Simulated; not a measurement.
The cell is Al2CdS4 (I-4) from a database structure; cell and atoms were relaxed with r2SCAN. The symmetry is I-4 (No. 82, tetragonal); conventional cell a = 5.596 Å, c = 10.169 Å, 22.75 Å³ an atom. Around Al lie 4 S at 2.26 Å; around Cd lie 4 S at 2.55 Å; around S lie 2 Al at 2.26 Å and 1 Cd at 2.55 Å.

The questions ask for values computed with a PAW code on this geometry. Non-magnetic throughout; all numbers are computed.

(1) What gap does LDA give, and where are the band edges?

(2) Estimate the gap with PBE+SOC on 6×6×6.

(3) How does the gap change from LDA to r2SCAN (6×6×6)?

(4) How does the gap change from LDA to HSE06 (4×4×4)?

(5) Estimate the gap with PBE0 on 4×4×4.

(6) What fraction of exact exchange does the dielectric-dependent hybrid take (1/ε∞ of PBE, averaged over directions)?

(7) Relaxed again with PBEsol, is the cell stable at the zone centre, and where do its optical modes lie?

Results:

(1) The LDA gap is indirect, 2.55 eV (k = (0.224, -0.224, 1/3) to Γ), below the direct gap of 2.64 eV at Γ.

(2) With PBE+SOC the valence top lies at k = (0.224, -0.224, 1/3) and the conduction bottom at Γ, 2.81 eV higher; the smallest vertical gap, at Γ, is 2.88 eV. The gap differs by +0.26 eV from LDA's.

(3) With r2SCAN the valence top lies at k = (0.224, -0.224, 1/3) and the conduction bottom at Γ, 3.36 eV higher; the smallest vertical gap, at Γ, is 3.45 eV. The gap differs by +0.81 eV from LDA's.

(4) The HSE06 gap is indirect, 3.94 eV (k = (0.224, -0.224, 1/3) to Γ), below the direct gap of 4.00 eV at Γ. The gap differs by +1.39 eV from LDA's.

(5) PBE0 gives an indirect gap of 4.63 eV, from k = (0.224, -0.224, 1/3) to Γ; the least direct gap is 4.69 eV at Γ. The gap differs by +2.08 eV from LDA's.

(6) 0.199.

(7) All optical modes at Γ are real, from 88 to 444 cm⁻¹ without the longitudinal term; this says nothing of other wave vectors. With the long-range field the highest mode reaches 488 cm⁻¹.

Only the levels marked +SOC include spin-orbit coupling.

Where an edge lies off the special points, it is a point of the mesh or the k point where a search put PBE's edge or least direct gap, reused for the other functionals, whose own edges may lie a little apart.

Coordinates of k points refer to the reciprocal vectors of the primitive cell of the runs.

The meshes of the hybrids are coarse, so their gaps aren't converged to the digits shown.

PBE's own run along the path (2.82 eV) came before the search for the edges and missed one, so it isn't listed.

Time and hardware: 12 timed runs behind this took 12 s to 9.7 min of wall time each (median 63 s), on 2 threads of AMD EPYC 7R13 (Zen 3), plus one NVIDIA H100 GPU for 4 of the runs. Of these: LDA single point (7 atoms), 12 s on 2 threads; r2SCAN single point (7 atoms), 24 s on 2 threads; PBE relaxation (7 atoms), 35 s on 2 threads; r2SCAN relaxation (7 atoms), 82 s on 2 threads; PBE0 single point (7 atoms), 2.3 min on one NVIDIA H100 GPU, with 2 threads; PBEsol phonon run, 9.7 min on 2 threads. Launch command of the longest: `dft run input.yaml --threads 2 --pin off --max-ram 29491MiB --backend cpu --events-out ev --progress --plain --runs-dir out`. This isn't a like-for-like benchmark. The hosts were shared with other jobs. The program was a development build.
